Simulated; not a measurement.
Crystal: EuFe2As2.

```xyz
5
Lattice="-1.9531 1.9531 6.0624 1.9531 -1.9531 6.0624 1.9531 1.9531 -6.0624" Properties=species:S:1:pos:R:3 pbc="T T T"
Eu    0.0000    0.0000    0.0000
As    0.0000    0.0000    7.7295
As    0.0000    0.0000    4.3952
Fe    0.0000    1.9531    3.0312
Fe    1.9531    0.0000    3.0312
```

- Program: an electronic-structure code
- Task: relaxation of cell and atoms
- Functional: revPBE
- Dispersion: D3(BJ)
- Potentials or basis: built-in PAW
- Cutoff: 420 eV (not typed: the program's choice for these potentials)
- k mesh: 10 × 10 × 10
- Occupations: fermi-dirac, width 0.05 eV
- Spin: collinear spin, ferromagnetic start
- Starting moments: [7.0, 0.0, 0.0, 3.0, 3.0] μB

At the start: volume 18.50 Å³/atom.

Where does the relaxation end?

It ends after 6 steps and the volume is 16.81 Å³/atom (-9.1 %); space group I4/mmm (No. 139, to 0.05 Å); moment 11.32 μB per cell.

The path:
```csv
step,energy change (eV),largest force (eV/Å),volume (Å³)
1,0.0000,0.6147,92.50
2,-0.2599,0.0197,83.09
3,-0.2621,0.0750,84.00
4,-0.2623,0.0527,84.20
5,-0.2627,0.0021,84.06
6,-0.2591,0.0016,84.06
```

Final structure:
```
Eu As Fe
1.0
    -1.90578    1.90578    5.78578
     1.90578   -1.90578    5.78578
     1.90578    1.90578   -5.78578
Eu As Fe
1 2 2
Direct
  0.00000 0.00000 0.00000
  0.62589 0.62589 0.00000
  0.37411 0.37411 0.00000
  0.75000 0.25000 0.50000
  0.25000 0.75000 0.50000
```

Caveat: the plane-wave basis is chosen anew once the cell has moved, so the energies of steps on either side of that aren't comparable; without U or exact exchange the f levels are misplaced, which can close gaps and shift moments and volumes; only a ferromagnetic start was run, and an antiferromagnetic order may lie lower in energy; the PAW data sets come from PBE, with cores solved anew for the run's functional, which leaves a small shift of forces and pressure.

The revPBE+D3(BJ) cell relaxation behind this (5 atoms in its input) needed 88 s of wall time on 2 threads of AMD EPYC 9R45 (Zen 5), with a peak memory of 1.4 GiB. Command: `dft run input.yaml --threads 2 --pin off --max-ram 5632MiB --backend cpu --events-out ev --progress --plain --runs-dir out`. The host was shared, and the program was a development build.
